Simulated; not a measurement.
# Structure optimisation: iron, bcc

All numbers below come from DFT, PBEsol, plane waves (420 eV) with PAW, scalar-relativistic. (PAW data from PBE, frozen cores regenerated.)

k-point mesh 11×11×11, Fermi-Dirac smearing 0.05 eV, starting moments 2.50, -2.50 μB. Cell and atoms relax.

Starting structure:

```
Fe
1.0
     2.86650    0.00000    0.00000
     0.00000    2.86650    0.00000
     0.00000    0.00000    2.86650
Fe
2
Direct
  0.00000 0.00000 0.00000
  0.50000 0.50000 0.50000
```

**Question.** What cell does the relaxation end in?

**Answer.** Im-3m with a = 2.723 Å; 10.09 Å³ per atom against 11.78 at the start (-14.3 %).

**Question.** How much energy does the relaxation gain?

**Answer.** 107.3 meV per atom.

Path of the relaxation (the plane waves are chosen anew near the end, which can shift the energy a little):

```
step  E − E(final) (meV/atom)  V (Å³/atom)  P (GPa)  max force (eV/Å)
   0                   107.29       11.777   -19.42             0.000
   1                    27.21       11.003   -12.54             0.000
   2                     5.90        9.827     8.53             0.000
   3                     2.10       10.271    -5.04             0.000
   4                    -0.78       10.061     0.98             0.000
   5                    -0.85       10.094    -0.03             0.000
   6                     0.00       10.094    -0.01             0.000
```

**Question.** Which magnetic state does it end in?

**Answer.** non-magnetic.

Time and hardware: the PBEsol relaxation behind this (2 atoms in its input) took 59 s of wall time on one thread (processor not recorded). The program was a development build.
